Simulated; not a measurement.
# ZrSi (Cmcm), an elastic constant from a strain scan

The calculation used DFT PBEsol, scalar-relativistic, plane waves, PAW. Cutoff 420 eV, Γ-centred 14×14×12 k-points, Gaussian smearing of 0.15 eV. No spin polarisation. Energies are free energies at this smearing, counted from the undisturbed cell; pressure is positive in compression.

Zero of the scan (relaxed at this level; it needn't be the usual structure):

```yaml
crystal:
  lattice:
    - [1.86515, -4.94054, 0.00000]
    - [1.86515, 4.94054, 0.00000]
    - [0.00000, 0.00000, 3.74170]
  atoms:
    - { symbol: Zr, position: [0.35475, 0.64525, 0.75000] }
    - { symbol: Zr, position: [0.64525, 0.35475, 0.25000] }
    - { symbol: Si, position: [0.07858, 0.92142, 0.75000] }
    - { symbol: Si, position: [0.92142, 0.07858, 0.25000] }
```

The cell is strained by ε times the Voigt pattern (1, 1, 0, 0, 0, 0) (xx, yy, zz, yz, xz, xy; engineering shear) with fractional coordinates fixed. The cell holds 4 atoms in V0 = 68.96 Å³. The stress column is τ = (1/V0) dE/dε, got from the stress tensor σ (compression positive) at each point as −det(1 + εP) σ : P(1 + εP)⁻¹, with P the pattern as a tensor.

```csv
ε,ΔE (meV/atom),τ (GPa)
-0.0400,?,?
-0.0200,16.396,-15.712
0.0000,0.000,0.043
0.0100,3.835,6.988
0.0300,32.403,19.206
```

Problem. Which combination of elastic constants does this scan measure, and how large is it?

Solution. For small ε, τ = τ0 + Kε with K = pᵀCp, which for this pattern is C11 + C22 + 2 C12 in the Cartesian frame shown. The parabola through τ at ε = -0.0200, 0 and 0.0100 has slope K = 726 GPa at zero. The energies per cell, E = NΔE, of the same two points give K = 2[E(ε₊)/ε₊ − E(ε₋)/ε₋]/[(ε₊ − ε₋)V0] = 746 GPa, in agreement. These are clamped-ion values.

Problem. Predict the withheld row at ε = -0.0400 from the harmonic law, and compare.

Solution. ΔE = V0(τ0 ε + Kε²/2)/N = 62.277 meV/atom and τ = -28.98 GPa. The calculation gives 69.614 meV/atom and -34.24 GPa: the energy lies 12 % above the harmonic value, as bonds stiffen under compression.

Forces appear on the atoms along this scan, and letting them relax would lower the energy and soften the response. In a metal these slopes depend on the k mesh and the smearing.

Cost: 5 runs of about 2.5 core-minutes in all, on Arm Neoverse V1 (shared hosts).